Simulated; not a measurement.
# ¹⁷O NMR of the central transition in PNO

Cell: a computed structure from the Materials Project (it need not be an observed phase).

Space group Cc (No. 9); a = 13.5863, b = 4.6842, c = 8.8442 Å, β = 128.77°.

| site | Wyckoff | site symmetry | x | y | z |
| --- | --- | --- | --- | --- | --- |
| P1 | 4a | 1 | 0.4954 | 0.5057 | 0.7494 |
| P2 | 4a | 1 | 0.3435 | 0.7366 | 0.8503 |
| P4 | 4a | 1 | 0.6618 | 0.7353 | 0.6492 |
| N7 | 4a | 1 | 0.4221 | 0.7307 | 0.7784 |
| N8 | 4a | 1 | 0.6005 | 0.3236 | 0.9361 |
| N9 | 4a | 1 | 0.4043 | 0.3136 | 0.5653 |
| O13 | 4a | 1 | 0.5768 | 0.7155 | 0.7125 |
| O14 | 4a | 1 | 0.2849 | 0.0555 | 0.8047 |
| O16 | 4a | 1 | 0.7107 | 0.0543 | 0.7041 |

One atom of each set is listed; the run and its k-mesh use a cell of 18 atoms with edges of 7.19, 7.19, 8.84 Å.

Method: Kohn–Sham DFT, r2SCAN, plane waves and PAW, scalar-relativistic, 500 eV cutoff, Γ-centred 6×6×4 k-points, Fermi–Dirac smearing 0.02 eV.

¹⁷O has I = 5/2 and Q = -25.58 mb (Pyykkö 2018); at 35.2 T its Larmor frequency is ν₀ = 203.3 MHz. Only the quadrupole interaction is simulated: positions count from each site's isotropic chemical shift, and J coupling is left out, as are shift anisotropy and dipolar coupling, which fast spinning averages.

Question: Give C_Q, η, the quadrupolar product P_Q = |C_Q|(1 + η²/3)^½, the second-order isotropic shift and the breadth of the pattern (fast magic-angle spinning) for each O site.

Answer: 

```
site                     first shell  C_Q (MHz)     η  P_Q (MHz)  δ_QIS (ppm)  breadth (kHz)
 O13  2 P at 1.57–1.66 Å, angle 147°      -9.44  0.25       9.54        -13.2           6.12
 O14  2 P at 1.59–1.62 Å, angle 142°      -9.30  0.37       9.51        -13.1           6.17
 O16  2 P at 1.58–1.65 Å, angle 140°      -9.45  0.40       9.71        -13.7           6.44
```

δ_QIS = −(ν_Q²/30ν₀²)[I(I+1) − 3/4](1 + η²/3) × 10⁶ ppm with ν_Q = 3|C_Q|/[2I(2I−1)]; it falls as 1/B₀² in ppm, and the breadth as 1/B₀ in kHz.

At O13, O14 and O16 V_zz runs parallel to the line that joins its two neighbours (within 2°) in each case.

At this cell the r2SCAN pressure is -5 GPa, so with r2SCAN the cell would shrink if it were relaxed. The entry's cell may itself be off. The largest force is 0.3 eV/Å, so the atoms aren't at the calculated equilibrium and relaxing them would move these values.

Cost: the run behind this (18 atoms in its input) took 2 min of wall time on one thread of Intel Xeon Platinum 8488C (Sapphire Rapids). The command was `dft run input.yaml --threads 1 --pin off --max-ram 2560MiB --backend cpu --events-out ev --progress --plain --runs-dir out`. The host was shared, so the time is rough. The program was a development build.
